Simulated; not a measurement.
**YVO4 with scf.occupations.width, scf.algorithm changed**

Computed with a plane-wave PAW code (scalar-relativistic, PAW set soft_2): PBE, no spin polarisation, 420 eV cutoff, k-mesh 6×6×6. These are the settings of the reference run.

Cell:

```yaml
crystal:
  lattice:
    - [-3.59459, 3.59459, 3.15662]
    - [3.59459, -3.59459, 3.15662]
    - [3.59459, 3.59459, -3.15662]
  atoms:
    - { symbol: Y, position: [0.00000, 0.00000, 0.00000] }
    - { symbol: Y, position: [0.75000, 0.25000, 0.50000] }
    - { symbol: V, position: [0.50000, 0.50000, 0.00000] }
    - { symbol: V, position: [0.25000, 0.75000, 0.50000] }
    - { symbol: O, position: [0.07616, 0.76019, 0.68403] }
    - { symbol: O, position: [0.51019, 0.32616, 0.18403] }
    - { symbol: O, position: [0.14213, 0.32616, 0.81597] }
    - { symbol: O, position: [0.07616, 0.39213, 0.31597] }
    - { symbol: O, position: [0.60787, 0.92384, 0.68403] }
    - { symbol: O, position: [0.67384, 0.85787, 0.18403] }
    - { symbol: O, position: [0.67384, 0.48981, 0.81597] }
    - { symbol: O, position: [0.23981, 0.92384, 0.31597] }
```

The reference run of this cell is solved again as a single point with these keys changed:

| key | reference run | changed run |
| --- | --- | --- |
| scf.occupations.width | 0.02 | 0.025 |
| scf.algorithm | not typed | direct_min |

How far do the results move?



```
                                    quantity  reference run  changed run
energy, changed less reference (meV an atom)              0          0.0
                              pressure (GPa)            0.0          0.0
                        largest force (eV/Å)           0.01         0.00
                        gap on the mesh (eV)           2.90         2.90
```

The results hardly move, so these settings together matter little here. It took 5 iterations.

Caveats: a single point, atoms not relaxed again; semilocal functionals make gaps too small and can close them.

Of two timed runs behind this (inputs of 12 atoms), the shorter took 6.3 s of wall time and the longer 13 s, on 8 threads of AMD EPYC 7B13 (Zen 3). Among them: PBE cell relaxation, 13 s. Launch command: `dft run input.yaml --threads 8 --pin off --max-ram 14336MiB --backend cpu --events-out ev --progress --plain --runs-dir out`. The hosts were shared, so the times are rough. The program was a development build.
